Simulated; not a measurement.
SnS2 (P6_3mc) from a database structure was relaxed with 3 functionals, cell and atoms free, the symmetry of the start kept (meshes: PBE-D3(BJ) 12×12×2, r2SCAN+rVV10 12×12×2, PBE-D4 12×12×2). Calculated for a static, non-magnetic cell.

The PBE-D3(BJ) result:
```cif
data_structure
_symmetry_space_group_name_H-M 'P 1'
_symmetry_Int_Tables_number 1
_cell_length_a 3.6683
_cell_length_b 3.6683
_cell_length_c 11.6592
_cell_angle_alpha 90.000
_cell_angle_beta 90.000
_cell_angle_gamma 120.000
_cell_volume 135.87
loop_
_atom_site_label
_atom_site_type_symbol
_atom_site_fract_x
_atom_site_fract_y
_atom_site_fract_z
_atom_site_occupancy
Sn1 Sn 0.33333 0.66667 0.62508 1
Sn2 Sn 0.66667 0.33333 0.12508 1
S1 S 0.66667 0.33333 0.75182 1
S2 S 0.33333 0.66667 0.25182 1
S3 S 0.00000 0.00000 0.99811 1
S4 S 0.00000 0.00000 0.49811 1
```

Space group P6_3mc (No. 186), hexagonal; a = 3.668 Å, c = 11.659 Å in the conventional setting, 22.64 Å³ an atom. Around Sn lie 6 S at 2.58 Å; around S lie 3 Sn at 2.58 Å.

Problem. What lattice does r2SCAN+rVV10 give?

Solution. a = 3.661 Å, c = 11.940 Å; the volume differs by +2.0 % from PBE-D3(BJ)'s. Sn is surrounded by 6 S at 2.57 Å; S is surrounded by 3 Sn at 2.57 Å.

Problem. How does the cell change with PBE-D4?

Solution. a = 3.667 Å, c = 11.653 Å; the volume differs by -0.1 % from PBE-D3(BJ)'s. Around Sn lie 6 S at 2.58 Å; around S lie 3 Sn at 2.58 Å.

Wall times with 6 atoms in the input: PBE band structure, 17 s; PBE-D4 relaxation, 23 s; PBE-D3(BJ) relaxation, 53 s; r2SCAN+rVV10 relaxation, 95 s. They ran on 4 threads of Arm Neoverse N1. Launch command: `dft run input.yaml --threads 4 --pin off --max-ram 7372MiB --backend cpu --events-out ev --progress --plain --runs-dir out`. The times give a sense of scale, and aren't a controlled comparison. The hosts were shared, and the program was a development build.
